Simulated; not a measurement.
AgPt:

```
CELL_PARAMETERS angstrom
2.78305 0.00000 0.00000
-1.39152 2.41019 0.00000
0.00000 0.00000 4.79511
ATOMIC_POSITIONS crystal
Pt 0.66667 0.33333 0.00000
Ag 0.00000 0.00000 0.50000
```

The cell comes from a database or a generator and needn't be the stable form of this composition.

* Program: an electronic-structure code
* Task: relaxation of cell and atoms
* Functional: HSE06
* Potentials or basis: built-in PAW
* Cutoff: 420 eV (not typed: the program's choice for these potentials)
* k mesh: 6 × 6 × 3
* Occupations: fermi-dirac, width 0.05 eV
* Spin: no spin polarisation

At the start: volume 16.08 Å³/atom.

Task: Where does the relaxation end?

Result: It ends after 6 steps and the volume is 16.05 Å³/atom (-0.2 %); space group P-6m2 (No. 187, to 0.05 Å).

Step by step:
```tsv
step	energy change (eV)	largest force (eV/Å)	volume (Å³)
1	0.0000	0.0000	32.16
2	-0.0039	0.0000	31.88
3	-0.0055	0.0000	32.19
4	-0.0057	0.0000	32.08
5	-0.0057	0.0000	32.09
6	-0.0056	0.0000	32.09
```

Final structure:
```cif
data_structure
_symmetry_space_group_name_H-M 'P 1'
_symmetry_Int_Tables_number 1
_cell_length_a 2.8000
_cell_length_b 2.8000
_cell_length_c 4.7269
_cell_angle_alpha 90.000
_cell_angle_beta 90.000
_cell_angle_gamma 120.000
_cell_volume 32.09
loop_
_atom_site_label
_atom_site_type_symbol
_atom_site_fract_x
_atom_site_fract_y
_atom_site_fract_z
_atom_site_occupancy
Pt1 Pt 0.66667 0.33333 0.00000 1
Ag1 Ag 0.00000 0.00000 0.50000 1
```

Caveat: the k mesh is coarse (spacing up to 0.44 Å⁻¹), so the values aren't converged, least of all with exact exchange; the plane-wave basis is chosen anew once the cell has moved, so the energies of steps on either side of that aren't comparable; the PAW data sets come from PBE, with cores solved anew for the run's functional, which leaves a small shift of forces and pressure.

Cost: a run of the HSE06 cell relaxation behind this (2 atoms in its input) took 70 s of wall time on 2 threads of Arm Neoverse V1, with a peak memory of 0.85 GiB. Command: `dft run input.yaml --threads 2 --pin off --max-ram 5632MiB --backend cpu --events-out ev --progress --plain --runs-dir out`. The host was shared with other jobs. The program was a development build.
